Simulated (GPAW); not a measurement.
# BaO (Fm-3m) in GPAW: single point with LDA

Aim: the single point of BaO with LDA.

Program: GPAW 26.7.0. These are calculated values, not measurements. Logs are shortened: lines on timing, memory, paths and dates and some standing lists are left out, and cuts for length are marked. The log counts tension as positive stress, the text compression.

### 1 The crystal as given

Symmetry: Fm-3m, No. 225, cubic system. The conventional cell has a = 5.500 Å, b = 5.500 Å, c = 5.500 Å, α = 90.00°, β = 90.00°, γ = 90.00°. Ba (site symmetry m-3m) is surrounded by 6 O at 2.75 Å. Around O (site symmetry m-3m) lie 6 Ba at 2.75 Å.

### 2 Single point, LDA

Input file run.py:

```python
from ase import Atoms
from ase.dft.bandgap import bandgap
from ase.io import write
from ase.units import GPa
from gpaw import GPAW, PW

atoms = Atoms(['Ba', 'O'],
              cell=[[0.0, 2.75, 2.75],
                    [2.75, 0.0, 2.75],
                    [2.75, 2.75, 0.0]],
              scaled_positions=[[0.0, 0.0, 0.0],
                                [0.5, 0.5, 0.5]],
              pbc=True)

calc = GPAW(mode=PW(600),
            xc='LDA',
            kpts={'size': (7, 7, 7), 'gamma': True},
            occupations={'name': 'fermi-dirac', 'width': 0.05},
            nbands=16,
            maxiter=120,
            txt='gpaw.txt')
atoms.calc = calc
energy = atoms.get_potential_energy()
forces = atoms.get_forces()
stress = atoms.get_stress()
calc.write('gs.gpw')
write('result.traj', atoms)
print(f'Energy: {energy:.6f} eV')
print('Forces (eV/A):')
print(forces.round(4))
print('Stress (GPa):', (stress / GPa).round(3))
print('Fermi level:', round(calc.get_fermi_level(), 4), 'eV')
print(f'Gap: {bandgap(calc)[0]:.4f} eV, direct: {bandgap(calc, direct=True)[0]:.4f} eV')
```

Potentials or basis: the program's PAW data sets (release 1.2.1) made for this functional, pw.

The run is started by

```
$ OMP_NUM_THREADS=1 python run.py
```

gpaw.txt:

```text
__  _  _
 | _ |_)|_||  |
 |__||  | ||/\| - 26.7.0

Input parameters:
  mode=PW(ecut=600.0),
  kpts=MonkhorstPack(size=(7, 7, 7), gamma=True),
  maxiter=120,
  nbands=16,
  occupations=Occupations(name='fermi-dirac', width=0.05),
  xc=XC(name='LDA')

Diagonalizing LCAO Hamiltonian
Converting LCAO to pw mode

                O

       Ba

Atoms  # Å, Bohr magnetons
|   | symbol |        x |        y |        z |    initial magnetic moments |
|---|--------|----------|----------|----------|-----------------------------|
| 0 |     Ba | 0.000000 | 0.000000 | 0.000000 | ( 0.0000,  0.0000,  0.0000) |
| 1 |      O | 2.750000 | 2.750000 | 2.750000 | ( 0.0000,  0.0000,  0.0000) |

Unit cell  # Å
| periodic |        x |        y |        z |  lengths |    angles |
|----------|----------|----------|----------|----------|-----------|
|      yes | 0.000000 | 2.750000 | 2.750000 | 3.889087 | 60.000000 |
|      yes | 2.750000 | 0.000000 | 2.750000 | 3.889087 | 60.000000 |
|      yes | 2.750000 | 2.750000 | 0.000000 | 3.889087 | 60.000000 |

Number of symmetries: 48
Symmetry operations  # r_c * U_cc + t_c -> r_c
|    | kind |            matrix            |
|----|------|------------------------------|
|  0 |  σ   |  1, 0, 0,  1, 0,-1,  1,-1, 0 |
|  1 |  C2  |  1, 0, 0,  1,-1, 0,  1, 0,-1 |
|  2 |  E   |  1, 0, 0,  0, 1, 0,  0, 0, 1 |
|  3 |  σ   |  1, 0, 0,  0, 0, 1,  0, 1, 0 |
|  4 |  C4  |  1, 0,-1,  1, 0, 0,  1,-1, 0 |
|  5 |  S6  |  1, 0,-1,  1,-1, 0,  1, 0, 0 |
|  6 |  σ   |  1, 0,-1,  0, 1,-1,  0, 0,-1 |
|  7 |  C3  |  1, 0,-1,  0, 0,-1,  0, 1,-1 |
|  8 |  S6  |  1,-1, 0,  1, 0, 0,  1, 0,-1 |
|  9 |  C4  |  1,-1, 0,  1, 0,-1,  1, 0, 0 |
| 10 |  C3  |  1,-1, 0,  0,-1, 1,  0,-1, 0 |
| 11 |  σ   |  1,-1, 0,  0,-1, 0,  0,-1, 1 |
| 12 |  σ   |  0, 1, 0,  1, 0, 0,  0, 0, 1 |
| 13 |  C4  |  0, 1, 0,  0, 1,-1, -1, 1, 0 |
| 14 |  C3  |  0, 1, 0,  0, 0, 1,  1, 0, 0 |
| 15 |  S6  |  0, 1, 0, -1, 1, 0,  0, 1,-1 |
| 16 |  C2  |  0, 1,-1,  1, 0,-1,  0, 0,-1 |
| 17 |  σ   |  0, 1,-1,  0, 1, 0, -1, 1, 0 |
| 18 |  S4  |  0, 1,-1,  0, 0,-1,  1, 0,-1 |
| 19 |  C4  |  0, 1,-1, -1, 1, 0,  0, 1, 0 |
| 20 |  C3  |  0, 0, 1,  1, 0, 0,  0, 1, 0 |
| 21 |  σ   |  0, 0, 1,  0, 1, 0,  1, 0, 0 |
| 22 |  S6  |  0, 0, 1,  0,-1, 1, -1, 0, 1 |
| 23 |  C4  |  0, 0, 1, -1, 0, 1,  0,-1, 1 |
| 24 |  S4  |  0, 0,-1,  1, 0,-1,  0, 1,-1 |
| 25 |  C3  |  0, 0,-1,  0, 1,-1,  1, 0,-1 |
| 26 |  C2  |  0, 0,-1,  0,-1, 0, -1, 0, 0 |
| 27 |  S6  |  0, 0,-1, -1, 0, 0,  0,-1, 0 |
| 28 |  S4  |  0,-1, 1,  1,-1, 0,  0,-1, 0 |
| 29 |  C4  |  0,-1, 1,  0, 0, 1, -1, 0, 1 |
| 30 |  C2  |  0,-1, 1,  0,-1, 0,  1,-1, 0 |
| 31 |  σ   |  0,-1, 1, -1, 0, 1,  0, 0, 1 |
| 32 |  C3  |  0,-1, 0,  1,-1, 0,  0,-1, 1 |
| 33 |  S6  |  0,-1, 0,  0, 0,-1, -1, 0, 0 |
| 34 |  S4  |  0,-1, 0,  0,-1, 1,  1,-1, 0 |
| 35 |  C2  |  0,-1, 0, -1, 0, 0,  0, 0,-1 |
| 36 |  C2  | -1, 1, 0,  0, 1, 0,  0, 1,-1 |
| 37 |  S6  | -1, 1, 0,  0, 1,-1,  0, 1, 0 |
| 38 |  S4  | -1, 1, 0, -1, 0, 1, -1, 0, 0 |
| 39 |  C3  | -1, 1, 0, -1, 0, 0, -1, 0, 1 |
| 40 |  S6  | -1, 0, 1,  0, 0, 1,  0,-1, 1 |
| 41 |  C2  | -1, 0, 1,  0,-1, 1,  0, 0, 1 |
| 42 |  C3  | -1, 0, 1, -1, 1, 0, -1, 0, 0 |
| 43 |  S4  | -1, 0, 1, -1, 0, 0, -1, 1, 0 |
| 44 |  C2  | -1, 0, 0,  0, 0,-1,  0,-1, 0 |
| 45 |  i   | -1, 0, 0,  0,-1, 0,  0, 0,-1 |
| 46 |  σ   | -1, 0, 0, -1, 1, 0, -1, 0, 1 |
| 47 |  C2  | -1, 0, 0, -1, 0, 1, -1, 1, 0 |

BZ-sampling:
  Number of BZ points: 343
  Number of IBZ points: 20

  Monkhorst-Pack size: [7, 7, 7]
  Monkhorst-Pack shift: [0, 0, 0]

K-points  # in reciprocal-cell coordinates
|     |                                coordinates |     weight |
|-----|--------------------------------------------|------------|
|   0 | (  0.00000000,   0.00000000,   0.00000000) | 0.00291545 |
|   1 | (  0.14285714,   0.14285714,   0.00000000) | 0.01749271 |
|   2 | (  0.14285714,   0.14285714,   0.14285714) | 0.02332362 |
|   3 | (  0.28571429,   0.14285714,   0.14285714) | 0.03498542 |
|   4 | (  0.28571429,   0.28571429,   0.00000000) | 0.01749271 |
|   5 | (  0.28571429,   0.28571429,   0.14285714) | 0.06997085 |
|   6 | (  0.28571429,   0.28571429,   0.28571429) | 0.02332362 |
|   7 | (  0.42857143,  -0.28571429,  -0.28571429) | 0.03498542 |
|   8 | (  0.42857143,   0.28571429,  -0.42857143) | 0.13994169 |
|   9 | (  0.42857143,   0.28571429,  -0.28571429) | 0.06997085 |
| ... |                                            |            |
|  19 | (  0.42857143,   0.42857143,   0.42857143) | 0.02332362 |

Plane wave coefficients: 1411
Cutoff: 600.0 eV

Spin-components: 1 (collinear spins)
Bands:           16
Projectors:      11
Spin-degeneracy: 2
Datatype:        complex128

Parallelization:
  kpt:    1
  domain: 1
  band:   1

Density:
  Valence electrons: 16.0
  Components: 1
  Grid points: [24 24 24]
  Charge: 0.0  # |e|

Potential:
  Grid points: [24 24 24]

species:
  Ba:
    name:    Barium
    Z:       56.0
    valence: 10
    core:    46
    charge:  0.0  # [|e|]
    compensation charges:
      type: gauss
      rc: 0.37  # [Å]
      lmax: 2
    cutoffs:
      filter: 2.06  # [Å]
      core: 2.33  # [Å]
    projectors
    | kind |    occ | energy [eV] | rcut [Å] |
    |------|--------|-------------|----------|
    |   5s |  2.000 |     -33.774 |    1.164 |
    |   6s |  2.000 |      -3.346 |    1.164 |
    |   5p |  6.000 |     -18.813 |    1.164 |
    |    p |        |       0.000 |    1.164 |
    |    d |        |       0.000 |    1.164 |
    |    d |        |      27.211 |    1.164 |

    Using partial waves for Ba as LCAO basis

  O:
    name:    Oxygen
    Z:       8.0
    valence: 6
    core:    2
    charge:  0.0  # [|e|]
    compensation charges:
      type: gauss
      rc: 0.21  # [Å]
      lmax: 2
    cutoffs:
      filter: 1.17  # [Å]
      core: 0.83  # [Å]
    projectors
    | kind |    occ | energy [eV] | rcut [Å] |
    |------|--------|-------------|----------|
    |   2s |  2.000 |     -23.752 |    0.688 |
    |   2p |  4.000 |      -9.195 |    0.598 |
    |    s |        |       3.459 |    0.688 |
    |    p |        |      18.016 |    0.598 |
    |    d |        |       0.000 |    0.619 |

    Using partial waves for O as LCAO basis

Reference energy: -223135.681621  # eV

eigensolver:
  PPCG
  Converge bands: occupied
  niter=2

density mixing:
  MSR1-Mixer
  Pratt-step length: 0.05
  Maximum mixing coefficient: 0.75
  Old densities: 10
  SVD Regularization: 0.005
  Good broyden scale: 1.0
  Trust region scale: 1.0
  Backstep threshold: 4.0
  History deletion threshold: 6.0
  Fourier metric: weight=20.0, sigma=0.015

occupation numbers:
  Fermi-Dirac:
    width: 0.0500  # eV

poisson solver:
  ecut: 4800.0  # eV

xc functional:
  name: None

convergence criteria:
- Maximum [total energy] change in last 3 cyles: 0.0005 eV / valence electron
- Maximum integral of absolute [dens]ity change: 0.0001 electrons / valence electron
- Maximum integral of absolute [eigenst]ate change: 4e-08 eV^2 / valence electron
maximum number of iterations: 120

SCF iterations
|iter     | |      energy | eigst |  dens |
|---------|-|-------------|-------|-------|
|iter:   1| |  -15.102819 | +0.32 |       |
|iter:   2| |  -14.546162 | -2.00 | -0.90 |
|iter:   3| |  -13.340102 | -1.38 | -0.96 |
|iter:   4| |  -13.287705 | -2.43 | -1.39 |
|iter:   5| |  -13.271462 | -3.29 | -1.63 |
|iter:   6| |  -13.270220 | -4.25 | -2.41 |
|iter:   7| |  -13.270201c| -5.10 | -2.84 |
|iter:   8| |  -13.270190c| -6.33 | -3.42 |
|iter:   9| |  -13.270190c| -7.55c| -4.20c|

Converged in 9 steps
Energy contributions relative to reference atoms: (reference = -223135.681621)

Energy contributions:
  Kinetic:          12.866541
  Coulomb:         -10.490304
  Zero:              0.102558
  External:          0.000000
  Xc:              -15.748985
  Entropy:          -0.000000
  Spinorbit:         0.000000
  ----------------------------
  Free energy:     -13.270190
  Extrapolated:    -13.270190

dipole moment: (-33.197475, -33.197475, -33.197475)  # |e|*Ang

Fermi level: 7.917
Eigenvalues  # (at kpt = [0.000, 0.000, 0.000])
| band index |      eig [eV] | occ [0-2] |
|------------|---------------|-----------|
|          0 |       -18.818 |     2.000 |
|          1 |        -7.768 |     2.000 |
|          2 |        -3.252 |     2.000 |
|          3 |        -3.252 |     2.000 |
|          4 |        -3.252 |     2.000 |
|          5 |         6.539 |     2.000 |
[... 8 lines left out ...]
|         14 |        16.424 |     0.000 |
|         15 |        25.464 |     0.000 |

Gap: 1.927 eV
Transition (v -> c):
  (s=0, k=15, n=7, [0.43, 0.43, -0.14]) -> (s=0, k=16, n=8, [0.43, 0.43, 0.00])
Direct/indirect transitions are different
Direct gap: 2.110 eV
Transition at: (s=0, k=16, n=7, [0.43, 0.43, 0.00])

Forces  # eV/Ang
|        x |        y |        z |
|----------|----------|----------|
|  0.00000 | -0.00000 | -0.00000 |  # Ba   0
| -0.00000 |  0.00000 |  0.00000 |  # O    1

Stress tensor  # eV/Ang^3
|        x |         y |         z |
|----------|-----------|-----------|
| 0.024106 |  0.000000 |  0.000000 |
| 0.000000 |  0.024106 | -0.000000 |
| 0.000000 | -0.000000 |  0.024106 |

# Writing to gs.gpw (mode='')
```

Run time: 9.7 s. Hardware: 1 thread of Arm Neoverse V2, shared host; peak memory 0.14 GiB.

What came out:

```
Free energy            : -13.2702 eV
Pressure               : -3.9 GPa
Band gap on the k mesh : 1.93 eV, indirect (least direct gap 2.11 eV)
```

Caveat: the cutoff is short for stress and forces, so pressures can be off by a GPa or more; spin-orbit coupling is left out, which moves the levels of the heavy elements; an odd mesh through Γ misses points on the zone boundary, where band edges often lie. A hybrid or GW would open this gap; LDA tends to underestimate it.

### 3 For comparison

An earlier run on the cell as given: functional PBEsol; potentials or basis PAW data sets generated in the run's folder for this functional; cutoff 800 eV; basis pw; k mesh 8 × 8 × 8; occupations fermi-dirac, width 0.05 eV; no spin polarisation.

* Pressure: 0.8 GPa
* Band gap on the k mesh: 1.82 eV, direct
